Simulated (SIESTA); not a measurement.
The system is Mg2Ge.

```
Ge Mg
1.0
     0.00000    3.18900    3.18900
     3.18900    0.00000    3.18900
     3.18900    3.18900    0.00000
Ge Mg
1 2
Direct
  0.00000 0.00000 0.00000
  0.75000 0.75000 0.75000
  0.25000 0.25000 0.25000
```

Base run:

| Property | Result |
| --- | --- |
| Program | SIESTA 5.4.2 |
| Functional | LDA |
| Potentials or basis | PseudoDojo 0.4 standard (LDA files) |
| Basis | DZP (energy shift 0.003 Ry; two zetas on semicore shells) |
| Grid cutoff | 800 Ry |
| Energy shift | 0.003 Ry |
| k mesh | 7 × 7 × 7 |
| Occupations | fermi-dirac, width 0.05 eV |
| Spin | no spin polarisation |

Its results: band gap on the k mesh 0.23 eV, indirect (least direct gap 0.81 eV); pressure -1.3 GPa.

Task: The run is repeated on the same cell with these changes: functional from LDA to PBE; potentials or basis from PseudoDojo 0.4 standard (LDA files) to PseudoDojo 0.4 standard (PBE files). What comes out?

Result: Band gap on the k mesh 0.20 eV, indirect (least direct gap 0.92 eV); pressure 1.9 GPa.

Caveats: the basis of atomic orbitals isn't converged, which shifts pressures, moduli and gaps; the mesh misses the band edges, which the band path finds closer together (some runs); the basis holds too few empty states to meet the f-sum rule, so the spectrum is short of weight at high energy (some runs); an odd mesh through Γ misses points on the zone boundary, where band edges often lie (some runs).

Of two timed runs behind this (inputs of 3 atoms), the shorter needed 41 s of wall time and the longer 53 s, on one thread of Arm Neoverse V1. Of these: LDA band structure, 41 s. Launch command of the longer: `siesta Mg2Ge.fdf > Mg2Ge.out 2>&1`. The hosts were shared, so the times are rough.
